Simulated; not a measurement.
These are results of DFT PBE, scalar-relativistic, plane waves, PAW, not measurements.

Structure of SrNi2As2:

```yaml
crystal:
  lattice:
    - [-2.07338, 2.07338, 5.34368]
    - [2.07338, -2.07338, 5.34368]
    - [2.07338, 2.07338, -5.34368]
  atoms:
    - { symbol: Sr, position: [0.00000, 0.00000, 0.00000] }
    - { symbol: Ni, position: [0.75000, 0.25000, 0.50000] }
    - { symbol: Ni, position: [0.25000, 0.75000, 0.50000] }
    - { symbol: As, position: [0.64218, 0.64218, 0.00000] }
    - { symbol: As, position: [0.35782, 0.35782, 0.00000] }
```

Cutoff 420 eV; k points 12×12×12 on the computed 5-atom cell (Γ-centred); Gaussian smearing, width 0.10 eV; no spin polarisation.

Levels along Γ–X–P–N–Γ–M–S | S0–Γ | X–R | G–M, in eV from the Fermi level, sorted by energy at each point. Points in fractions of the primitive reciprocal vectors: Γ (0.000 0.000 0.000), X (0.000 0.000 0.500), P (0.250 0.250 0.250), N (0.000 0.500 0.000), M (0.500 0.500 -0.500), S (0.288 0.712 -0.288), S0 (-0.288 0.288 0.288), R (-0.075 0.075 0.500), G (0.500 0.500 -0.075).
```
point k (1/Å, with 2π) band 36  band 37  band 38  band 39  band 40  band 41  band 42
    Γ             0.000    -1.22    -0.85     0.79     1.19     1.19     2.53     2.82
    -             0.153    -1.25    -0.77     0.40     0.81     1.74     2.79     2.96
    -             0.306    -1.36    -0.68     0.00     0.31     2.59     2.75     3.45
    -             0.459    -1.50    -0.65    -0.33    -0.02     2.63     3.55     3.63
    -             0.612    -1.56    -0.65    -0.61    -0.24     1.85     3.50     3.74
    -             0.765    -1.53    -0.88    -0.66    -0.47     0.90     3.37     3.66
    -             0.918    -1.48    -1.13    -0.67    -0.64     0.09     3.55     3.89
    X             1.071    -1.30    -1.28    -0.70    -0.67    -0.30     3.55     4.34
    -             1.113    -1.30    -1.28    -0.70    -0.67    -0.30     3.58     4.36
    -             1.155    -1.30    -1.28    -0.70    -0.67    -0.32     3.67     4.40
    -             1.197    -1.30    -1.28    -0.70    -0.67    -0.33     3.81     4.47
    -             1.239    -1.30    -1.28    -0.69    -0.67    -0.35     3.99     4.57
    -             1.281    -1.30    -1.29    -0.69    -0.68    -0.36     4.20     4.68
    -             1.323    -1.30    -1.29    -0.69    -0.68    -0.38     4.42     4.82
    P             1.365    -1.29    -1.29    -0.68    -0.68    -0.38     4.54     4.97
    -             1.474    -1.30    -1.20    -0.69    -0.66    -0.24     4.44     4.80
    -             1.582    -1.31    -1.00    -0.65    -0.59     0.06     4.24     4.61
    -             1.690    -1.31    -0.78    -0.53    -0.44     0.35     4.08     4.42
    -             1.798    -1.32    -0.55    -0.29    -0.18     0.57     4.00     4.16
    -             1.907    -1.33    -0.31     0.10     0.11     0.68     3.63     3.79
    -             2.015    -1.34    -0.10     0.35     0.59     0.71     2.88     3.43
    N             2.123    -1.34     0.00     0.44     0.71     0.90     2.47     3.28
    -             2.239    -1.34    -0.01     0.13     0.84     1.13     2.53     3.17
    -             2.355    -1.34    -0.13    -0.08     0.74     1.65     2.72     2.95
    -             2.471    -1.34    -0.24    -0.21     0.74     1.97     2.59     3.23
    -             2.587    -1.35    -0.45    -0.12     0.85     1.92     2.51     3.68
    -             2.703    -1.33    -0.64     0.13     1.00     1.65     2.60     3.44
    -             2.820    -1.26    -0.79     0.51     1.14     1.38     2.65     2.94
    Γ             2.936    -1.22    -0.85     0.79     1.19     1.19     2.53     2.82
    -             3.020    -1.21    -0.85     0.81     1.22     1.22     2.33     2.96
    -             3.104    -1.19    -0.85     0.84     1.30     1.30     2.09     3.12
    -             3.188    -1.17    -0.85     0.88     1.42     1.42     1.86     3.39
    -             3.272    -1.07    -0.85     0.92     1.57     1.57     1.62     2.77
    -             3.356    -0.85    -0.80     0.95     1.25     1.71     1.71     2.27
    -             3.439    -0.85    -0.42     0.70     0.96     1.82     1.82     2.04
    M             3.523    -0.85    -0.01     0.21     0.97     1.86     1.86     1.99
    -             3.615    -0.79    -0.03     0.23     1.07     1.78     1.86     2.10
    -             3.707    -0.68    -0.08     0.28     1.27     1.61     1.84     2.43
    -             3.799    -0.54    -0.19     0.34     1.47     1.50     1.81     2.90
    -             3.891    -0.41    -0.34     0.34     1.40     1.74     1.75     2.72
    -             3.983    -0.53    -0.29     0.24     1.43     1.62     2.01     2.54
    -             4.075    -0.73    -0.18     0.06     1.42     1.53     2.31     2.57
    S             4.167    -0.92    -0.14    -0.08     1.16     1.69     2.61     2.66
   S0             4.167    -0.92    -0.14    -0.08     1.16     1.69     2.61     2.66
    -             4.292    -1.15    -0.35     0.06     0.76     1.89     2.74     2.86
    -             4.416    -1.33    -0.45     0.22     0.36     2.04     2.91     3.05
    -             4.541    -1.43    -0.46    -0.01     0.42     2.20     2.65     3.50
    -             4.665    -1.45    -0.33    -0.32     0.66     2.20     2.39     3.88
    -             4.790    -1.38    -0.58    -0.02     0.91     1.76     2.59     3.66
    -             4.914    -1.27    -0.77     0.44     1.11     1.42     2.76     2.89
    Γ             5.039    -1.22    -0.85     0.79     1.19     1.19     2.53     2.82
    X             5.039    -1.30    -1.28    -0.70    -0.67    -0.30     3.55     4.34
    -             5.062    -1.29    -1.28    -0.70    -0.67    -0.29     3.56     4.34
    -             5.085    -1.27    -1.27    -0.70    -0.68    -0.28     3.57     4.33
    -             5.108    -1.26    -1.23    -0.70    -0.69    -0.26     3.59     4.32
    -             5.131    -1.25    -1.19    -0.70    -0.70    -0.23     3.61     4.30
    -             5.154    -1.24    -1.15    -0.71    -0.70    -0.20     3.64     4.28
    -             5.177    -1.22    -1.09    -0.73    -0.70    -0.16     3.67     4.25
    R             5.200    -1.19    -1.04    -0.74    -0.70    -0.12     3.70     4.23
    G             5.200    -1.19    -1.04    -0.74    -0.70    -0.12     3.70     4.23
    -             5.330    -0.98    -0.74    -0.69    -0.69     0.14     3.65     4.00
    -             5.460    -0.68    -0.65    -0.64    -0.28     0.45     3.23     3.68
    -             5.590    -0.67    -0.47    -0.21     0.20     0.86     2.79     3.16
    -             5.720    -0.67    -0.28     0.16     0.72     1.36     2.45     2.62
    -             5.850    -0.70    -0.13     0.30     1.24     1.72     1.77     2.65
    -             5.980    -0.77    -0.04     0.25     1.18     1.68     1.87     2.20
    M             6.110    -0.85    -0.01     0.21     0.97     1.86     1.86     1.99
```

Spin polarisation was left out, and a magnetic state may lie lower.

A ferromagnetic start lost its moments in a first run, so spin was left out; other magnetic orders weren't tried.

Cost: 1 run of about 3.8 core-minutes, on Arm Neoverse V1 (shared hosts).